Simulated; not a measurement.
Crystal: TlBi2.

```
CELL_PARAMETERS angstrom
5.70866 0.00000 0.00000
-2.85433 4.94385 0.00000
0.00000 0.00000 3.39376
ATOMIC_POSITIONS crystal
Bi 0.33333 0.66667 0.50000
Bi 0.66667 0.33333 0.50000
Tl 0.00000 0.00000 0.00000
```

The cell is a database's computed one.

Base run:

| Quantity | Value |
| --- | --- |
| Program | unnamed code |
| Functional | r2SCAN |
| Potentials or basis | built-in PAW |
| Cutoff | 500 eV (not typed: the program's choice for these potentials) |
| k mesh | 6 × 6 × 8 |
| Occupations | fermi-dirac, width 0.05 eV |
| Spin | no spin polarisation |

Its results: band gap on the k mesh none (metal or under the smearing width); pressure 0.1 GPa.

**Question.** The run is repeated on the same cell with these changes: functional from r2SCAN to PBE; cutoff from 500 eV (not typed: the program's choice for these potentials) to 420 eV (not typed: the program's choice for these potentials); occupations from fermi-dirac, width 0.05 eV to gaussian, width 0.012 eV. What comes out?

**Answer.** Band gap on the k mesh none (metal or under the smearing width); pressure 0.8 GPa.

Caveats: spin-orbit coupling is left out, which moves the levels of the heavy elements; the PAW data sets come from PBE, with cores solved anew for the run's functional, which leaves a small shift of forces and pressure (some runs).

Wall times with 3 atoms in the input: PBE single point, 11 s; r2SCAN band structure, 38 s. They ran on 2 threads of Intel Xeon at 2.5 GHz (Skylake/Cascade Lake). Launch command: `dft run input.yaml --threads 2 --pin off --max-ram 5632MiB --backend cpu --events-out ev --progress --plain --runs-dir out`. This isn't a like-for-like benchmark. The hosts were shared, so the times are rough. The program was a development build.
